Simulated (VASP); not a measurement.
The system is Ti2AlC.

```
Ti Al C
1.0
     3.05745    0.00000    0.00000
    -1.52872    2.64783    0.00000
     0.00000    0.00000   13.68598
Ti Al C
4 2 2
Cartesian
  0.0000 1.7652 1.1498
  1.5287 0.8826 7.9928
  1.5287 0.8826 12.5362
  0.0000 1.7652 5.6932
  0.0000 1.7652 10.2645
  1.5287 0.8826 3.4215
  0.0000 0.0000 0.0000
  0.0000 0.0000 6.8430
```

The cell comes from a database or a generator and needn't be the stable form of this composition.

| Quantity | Value |
| --- | --- |
| Program | VASP 6.6.1 |
| Task | relaxation of cell and atoms |
| Functional | LDA |
| Potentials or basis | VASP PAW LDA potentials, release 64 (Ti_sv, Al, C) |
| Cutoff | 600 eV |
| k mesh | 15 × 15 × 3 |
| Occupations | methfessel-paxton, width 0.1 eV |
| Spin | no spin polarisation |

At the start: pressure -6.9 GPa; volume 13.85 Å³/atom.

Problem. Where does the relaxation end?

Solution. Over 6 steps the energy falls by 12.8 meV/atom and the volume is 13.30 Å³/atom (-3.9 %); space group P6_3/mmc (No. 194, to 0.05 Å).

Step by step:
| step | energy change (eV) | largest force (eV/Å) | pressure (GPa) | volume (Å³) |
| --- | --- | --- | --- | --- |
| 1 | 0.0000 | 0.5094 | -6.91 | 110.80 |
| 2 | 0.0996 | 1.1026 | 10.83 | 101.49 |
| 3 | -0.1010 | 0.0929 | -0.33 | 106.80 |
| 4 | -0.1010 | 0.1066 | -0.17 | 106.72 |
| 5 | -0.1023 | 0.0103 | -0.01 | 106.45 |
| 6 | -0.1023 | 0.0074 | 0.01 | 106.44 |

Final structure:
```
Ti Al C
1.0
     3.01553    0.00000    0.00000
    -1.50777    2.61153    0.00000
     0.00000    0.00000   13.51573
Ti Al C
4 2 2
Direct
  0.33333 0.66667 0.08360
  0.66667 0.33333 0.58360
  0.66667 0.33333 0.91640
  0.33333 0.66667 0.41640
  0.33333 0.66667 0.75000
  0.66667 0.33333 0.25000
  0.00000 0.00000 0.00000
  0.00000 0.00000 0.50000
```

Cost: the LDA cell relaxation behind this (8 atoms in its input) took 7 min of wall time on 2 MPI ranks of Intel Xeon Platinum 8559C (Emerald Rapids). Launch command: `mpirun -np 2 vasp_std > vasp.out`. The host was shared with other jobs.
